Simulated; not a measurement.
Na3YCl6: what a change does to the field gradients

Base: a refined structure from the COD whose atoms were relaxed with PBE, the cell held.

```xyz
20
Lattice="6.8558 0.0000 0.0000 0.0000 7.2550 0.0000 -6.7019 0.0000 10.1432" Properties=species:S:1:pos:R:3 pbc="T T T"
Na   -3.1218    4.2012    7.7091
Na   -0.0753    0.5737    7.5057
Na    3.2756    3.0538    2.4341
Na    0.2292    6.6813    2.6375
Na    3.4279    0.0000    0.0000
Na    0.0769    3.6275    5.0716
Y     0.0000    3.6275    0.0000
Y    -3.3510    0.0000    5.0716
Cl    1.0993    3.1434    7.7119
Cl   -4.2964    6.7709    7.5030
Cl   -0.9454    4.1116    2.4314
Cl    4.4503    0.4841    2.6403
Cl    1.1769    1.4086    0.8175
Cl    2.3279    5.0361    4.2541
Cl   -1.0231    5.8464    9.3257
Cl   -2.1741    2.2189    5.8891
Cl    2.1711    4.9341    0.6679
Cl    1.3337    1.3066    4.4037
Cl   -2.0173    2.3209    9.4753
Cl   -1.1799    5.9484    5.7395
```

Atoms are numbered from 1 in the order listed; like atoms form one site, named after its first atom.

Method: Kohn–Sham DFT, PBE, plane waves and PAW, scalar-relativistic, 420 eV cutoff, Γ-centred 5×4×3 k-points, Fermi–Dirac smearing 0.02 eV.

Task: Variant: z compressed by 1 %, ions at fixed fractional positions. What happens to the gradients (10²¹ V/m²)?

Result: 

```
site           atoms  V_zz base  η base  V_zz variant  η variant
 Na1      1, 2, 3, 4      -0.53    0.65         -0.54       0.60
 Na5            5, 6       0.35    0.51          0.30       0.60
   Y            7, 8       1.34    0.95          1.32       0.42
 Cl9   9, 10, 11, 12      -3.49    0.93         -3.31       0.86
Cl13  13, 14, 15, 16       4.23    0.35          4.20       0.40
Cl17  17, 18, 19, 20       3.19    0.31          3.18       0.35
```

The largest change of V_zz is on Cl9, from -3.49 to -3.31. The whole tensor moves most on Y, by 0.88 along its most changed direction. In per cent, |V_zz| changes by +1 on Na, -1 on Y, -5 to 0 on Cl (all sites that start above 0.5). Where |V_zz| stays above 0.1, η moves most on Y, from 0.95 to 0.42.

Without spin–orbit coupling (the program notes it for Y) the gradients can shift by some per cent, and by up to a factor of two, as the program warns.

Of two timed runs behind this (inputs of 20 atoms), the shorter needed 76 s of wall time and the longer 4.2 min, on one thread of Arm Neoverse V2. Launch command: `dft run input.yaml --threads 1 --pin off --max-ram 3072MiB --backend cpu --events-out ev --progress --plain --runs-dir out`. The hosts were shared, and the program was a development build.
